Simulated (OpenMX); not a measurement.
# HfTe2 (P1) in OpenMX: a series of runs

Aim: see how the results for HfTe2 move with the level of theory and the settings. Levels: PBE+D3(BJ), PBE+D4. Tasks: density of states.

Everything below comes from runs of OpenMX 3.8.5. Logs are shortened: lines on timing, memory, paths and dates and some standing lists are left out, and cuts for length are marked.

**1. The cell of the first run**

The typed cell holds 3 atoms: a = 3.992 Å, b = 3.992 Å, c = 7.032 Å, α = 90.00°, β = 90.00°, γ = 120.00°.

The cell is a database's computed one.

**2. Density of states, PBE+D3(BJ) (atoms moved at random, drawn with an rms of 0.05 Å)**

run.py reads:

```python
from ase.io import read
from ase.calculators.openmx import OpenMX
from ase.calculators.mixing import SumCalculator
from dftd3.ase import DFTD3

atoms = read('POSCAR')

def calculator():
    omx = OpenMX(
        label='HfTe2',
        command='openmx',
        nohup=True,
        xc='GGA-PBE',
        kpts=(9, 9, 5),
        system_currentdirectory='./',
        data_path='./DFT_DATA13',
        level_of_fileout=1,
        definition_of_atomic_species=[['Hf', 'Hf7.0-s3p2d2f2', 'Hf_CA13'], ['Te', 'Te7.0-s3p3d2f1', 'Te_CA13']],
        atoms_speciesandcoordinates_unit='Ang',
        atoms_speciesandcoordinates=[['1', 'Hf', '0', '0', '0', 6.0, 6.0], ['2', 'Te', '0', '0', '0', 8.0, 8.0], ['3', 'Te', '0', '0', '0', 8.0, 8.0]],
        scf_spinpolarization='off',
        scf_electronictemperature=580.226,
        scf_energycutoff=500.0,
        scf_maxiter=100,
        scf_eigenvaluesolver='band',
        scf_mixing_type='rmm-diisk',
        scf_init_mixing_weight=0.05,
        scf_min_mixing_weight=0.001,
        scf_max_mixing_weight=0.3,
        scf_mixing_history=25,
        scf_mixing_startpulay=8,
        scf_criterion=1e-08,
        dos_fileout=True,
        dos_erange=(-20.0, 10.0),
        dos_kgrid=(12, 12, 6),
        scf_system_charge=0.5,
    )
    return SumCalculator([omx, DFTD3(method='pbe', damping='d3bj')])

atoms.calc = calculator()
print('forces_eV_A', atoms.get_forces().round(6).tolist())
print('energy_eV', round(atoms.get_potential_energy(), 6))
print('dispersion_eV', round(atoms.calc.mixer.calcs[1].get_potential_energy(atoms), 6))
```

POSCAR reads:

```
HfTe2
1.0
    3.9924001523      0.0000000000      0.0000000000
   -1.9962000762      3.4575199540      0.0000000000
    0.0000000000      0.0000000000      7.0323627100
Hf Te
1 2
Direct
    0.0112550000      0.0109090000     -0.0026720000
    0.6691170000      0.3410250000      0.7562000000
    0.3388100000      0.6645790000      0.2452040000
```

Potentials or basis: OpenMX 2013 LDA set, Hf7.0-s3p2d2f2, Te7.0-s3p3d2f1, grid cutoff 500 Ry.

Started as:

```console
> python run.py > run.log
> DosMain HfTe2.Dos.val HfTe2.Dos.vec < dos.in
> DosMain HfTe2.Dos.val HfTe2.Dos.vec < pdos.in
```

The program printed:

```text
Required cutoff energy (Ryd) for 3D-grids = 500.0000
      Used cutoff energy (Ryd) for 3D-grids = 532.6662, 532.6662, 515.0413
  Num. of grids of a-, b-, and c-axes = 48, 48, 96

  Num.Grid1.    48
  Num.Grid2.    48
  Num.Grid3.    96

  Cell_Volume =    655.083300334516 (Bohr^3)
  GridVol     =      0.002961711970 (Bohr^3)
  Cell vectors (bohr) of the grid cell (gtv)
    gtv_a =  0.157177965096,  0.000000000000,  0.000000000000
    gtv_b = -0.078588982550,  0.136120110690,  0.000000000000
    gtv_c =  0.000000000000,  0.000000000000,  0.138429568481
    |gtv_a| =  0.157177965096
    |gtv_b| =  0.157177965098
    |gtv_c| =  0.138429568481

***********************************************************

***********************************************************
                  SCF history at MD= 1
***********************************************************

   SCF=   1  NormRD=  1.000000000000  Uele= -48.390932518772
   SCF=   2  NormRD=  1.117244510895  Uele= -48.447656392890
   SCF=   3  NormRD=  1.074643717037  Uele= -48.459772403897
   SCF=   4  NormRD=  0.586474560189  Uele= -48.619202113319
   SCF=   5  NormRD=  0.407158786505  Uele= -48.708117325465
   SCF=   6  NormRD=  0.292336304502  Uele= -48.758430178542
   SCF=   7  NormRD=  0.210755517900  Uele= -48.787422362949
   SCF=   8  NormRD=  0.150996551637  Uele= -48.803847639510
   SCF=   9  NormRD=  0.016449620331  Uele= -48.830430893840
   SCF=  10  NormRD=  0.011105828998  Uele= -48.830500945857
   SCF=  11  NormRD=  0.008937081068  Uele= -48.825384664659
   SCF=  12  NormRD=  0.003219133128  Uele= -48.820092718421
   SCF=  13  NormRD=  0.000939657978  Uele= -48.817134912642
   SCF=  14  NormRD=  0.000526655932  Uele= -48.816142183695
   SCF=  15  NormRD=  0.000117322117  Uele= -48.816068351164
   SCF=  16  NormRD=  0.000018692600  Uele= -48.815953404645
   SCF=  17  NormRD=  0.000002731480  Uele= -48.815930355600
   SCF=  18  NormRD=  0.000000516997  Uele= -48.815929527311
   SCF=  19  NormRD=  0.000000088411  Uele= -48.815929910354
   SCF=  20  NormRD=  0.000000045240  Uele= -48.815929884161
   SCF=  21  NormRD=  0.000000018481  Uele= -48.815929854786
   SCF=  22  NormRD=  0.000000007603  Uele= -48.815929841203
   SCF=  23  NormRD=  0.000000003532  Uele= -48.815929836107

***********************************************************
        Total energy (Hartree) at MD = 1
***********************************************************

  Uele.        -48.815929836107

  Ukin.        140.926049647171
  UH0.       -1942.581763793735
  UH1.           0.012343763298
  Una.        -117.134625013143
  Unl.         -34.244547167048
  Uxc0.        -22.281446965498
  Uxc1.        -22.281446965498
  Ucore.      1745.525341122157
  Uhub.          0.000000000000
  Ucs.           0.000000000000
  Uzs.           0.000000000000
  Uzo.           0.000000000000
  Uef.           0.000000000000
[... 28 lines left out ...]
           Eigenvalues (Hartree) of SCF KS-eq.
***********************************************************

   Chemical Potential (Hatree) =  -0.19900706432034
   Number of States            =  43.49999999999997
   Eigenvalues
              Up-spin           Down-spin

   kloop=0
   k1=  -0.44444 k2=  -0.44445 k3=  -0.40000

    1   -2.51133599981453  -2.51133599981453
    2   -1.52017675596414  -1.52017675596414
    3   -1.51992548075321  -1.51992548075321
    4   -1.51927473755303  -1.51927473755303
    5   -1.51917427036945  -1.51917427036945
    6   -1.51896759325149  -1.51896759325149
[... 53 lines left out ...]
   27   -0.02580130712240  -0.02580130712240
   28    0.03654530434491   0.03654530434491
   [... 63 higher levels ...]

   [... 200 further k-points ...]

   kloop=202
   k1=   0.00000 k2=  -0.00000 k3=   0.00000

    1   -2.51139213102249  -2.51139213102249
    2   -1.52001077418659  -1.52001077418659
    3   -1.51994625497014  -1.51994625497014
    4   -1.51918962335713  -1.51918962335713
    5   -1.51909017511642  -1.51909017511642
    6   -1.51883274773479  -1.51883274773479
[... 20 lines left out ...]
   27   -0.01808337447646  -0.01808337447646
   28   -0.00188426404406  -0.00188426404406
   [... 63 higher levels ...]

***********************************************************
                   Mulliken populations
***********************************************************

  Total spin moment (muB)   0.000000000

                    Up spin      Down spin     Sum           Diff
      1   Hf      5.734309210  5.734309210  11.468618420   0.000000000
      2   Te      8.006884078  8.006884078  16.013768156   0.000000000
      3   Te      8.008806712  8.008806712  16.017613423   0.000000000

 Sum of MulP: up   =    21.75000 down          =    21.75000
              total=    43.50000 ideal(neutral)=    44.00000

  Decomposed Mulliken populations

    1   Hf          Up spin      Down spin     Sum           Diff
            multiple
  s           0    0.999341982  0.999341982   1.998683964   0.000000000
   sum over m      0.999341982  0.999341982   1.998683964   0.000000000
  s           1    0.329631643  0.329631643   0.659263286   0.000000000
   sum over m      0.329631643  0.329631643   0.659263286   0.000000000
  s           2   -0.004551955 -0.004551955  -0.009103909   0.000000000
   sum over m     -0.004551955 -0.004551955  -0.009103909   0.000000000
   sum over m+mul  1.324421670  1.324421670   2.648843340   0.000000000
  px          0    0.980259086  0.980259086   1.960518172   0.000000000
  py          0    0.980052518  0.980052518   1.960105037   0.000000000
  pz          0    0.980162152  0.980162152   1.960324304   0.000000000
   sum over m      2.940473756  2.940473756   5.880947513   0.000000000
  px          1    0.117472592  0.117472592   0.234945184   0.000000000
  py          1    0.118094612  0.118094612   0.236189223   0.000000000
  pz          1    0.122453814  0.122453814   0.244907628   0.000000000
[... 109 lines left out ...]
  dxz         1    0.022377107  0.022377107   0.044754213   0.000000000
  dyz         1    0.021447520  0.021447520   0.042895041   0.000000000
   sum over m      0.136147848  0.136147848   0.272295696   0.000000000
   sum over m+mul  5.135941192  5.135941192  10.271882383   0.000000000
  f5z^2-3r^2  0    0.003819136  0.003819136   0.007638272   0.000000000
  f5xz^2-xr^2 0    0.006497291  0.006497291   0.012994583   0.000000000
  f5yz^2-yr^2 0    0.006372598  0.006372598   0.012745196   0.000000000
  fzx^2-zy^2  0    0.003419610  0.003419610   0.006839221   0.000000000
  fxyz        0    0.003537741  0.003537741   0.007075482   0.000000000
  fx^3-3*xy^2 0    0.008127166  0.008127166   0.016254331   0.000000000
  f3yx^2-y^3  0    0.003176324  0.003176324   0.006352649   0.000000000
   sum over m      0.034949867  0.034949867   0.069899734   0.000000000
   sum over m+mul  0.034949867  0.034949867   0.069899734   0.000000000

***********************************************************
       xyz-coordinates (Ang) and forces (Hartree/Bohr)
***********************************************************

<coordinates.forces
  3
    1    Hf     0.02316   0.03772  -0.01879  -0.001513241352 -0.002796299771  0.005134308138
    2    Te     1.99063   1.17910   5.31787   0.002314926636 -0.000145073425 -0.012796194173
    3    Te     0.02603   2.29780   1.72436  -0.000857139721  0.002871874927  0.007403100756
coordinates.forces>

***********************************************************
       Fractional coordinates of the final structure
***********************************************************

     1     Hf     0.01125500000000   0.01090900000000   0.99732800000000
     2     Te     0.66911700000000   0.34102500000000   0.75620000000000
     3     Te     0.33881000000000   0.66457900000000   0.24520400000000
```

dos.in:

```text
1
1
```

It took 4.8 min on 1 thread of Arm Neoverse V1, shared host; peak memory 1.5 GiB.

What came out:

* Free energy: -6860.1199 eV
* Largest force: 0.676 eV/Å
* Band gap on the k mesh: none (metal or under the smearing width)
* Mulliken charges: Hf +0.53; Te -0.01, -0.02 e
* Dispersion energy per atom: -0.401 eV

Forces on the atoms (eV/Å):
```
Hf  -0.078 -0.143  0.264
Te   0.119 -0.008 -0.665
Te  -0.044  0.148  0.388
```

Levels at points of the mesh, in eV from the Fermi level:
```tsv
k point	band 19	band 20	band 21	band 22	band 23	band 24	band 25	band 26
(0.00, 0.00, 0.00)	-1.48	0.55	1.01	1.05	1.67	1.70	1.76	4.84
```

States per cell in windows of 1 eV (zero at the Fermi level; states under -8 eV left out):
```
from (eV)  total  Hf1_d  Te3_p  Te2_p  Te2_d  Te3_d  Hf1_s
     -8.0   0.00   0.00   0.00   0.00   0.00   0.00   0.00
     -7.0   0.00   0.00   0.00   0.00   0.00   0.00   0.00
     -6.0   0.00   0.00   0.00   0.00   0.00   0.00   0.00
     -5.0   0.23   0.02   0.07   0.07   0.00   0.00   0.05
     -4.0   1.67   0.16   0.47   0.53   0.03   0.03   0.34
     -3.0   2.66   0.41   0.88   0.90   0.06   0.06   0.07
     -2.0   4.33   1.10   1.34   1.37   0.10   0.10   0.04
     -1.0   2.47   0.29   0.97   0.85   0.05   0.05   0.02
      0.0   0.61   0.11   0.22   0.20   0.01   0.01   0.00
      1.0   1.70   1.15   0.11   0.11   0.13   0.12   0.03
      2.0   2.50   1.75   0.23   0.20   0.11   0.10   0.02
      3.0   1.73   1.41   0.07   0.06   0.04   0.04   0.07
      4.0   3.00   1.44   0.36   0.39   0.30   0.32   0.07
      5.0   1.80   0.58   0.20   0.19   0.28   0.29   0.14
      6.0   2.36   0.30   0.21   0.22   0.50   0.50   0.28
      7.0   2.06   0.13   0.13   0.13   0.56   0.56   0.09
```

Caveat: the cell carries a net charge on a neutralising background, which shifts energy and pressure; the potentials were made for another functional, which shifts forces and pressure; Mulliken charges move with the basis; the basis of atomic orbitals isn't converged, which shifts pressures, moduli and gaps. Spin-orbit coupling is left out, which matters for the levels of Hf, Te.

[end of part 1 of 2]
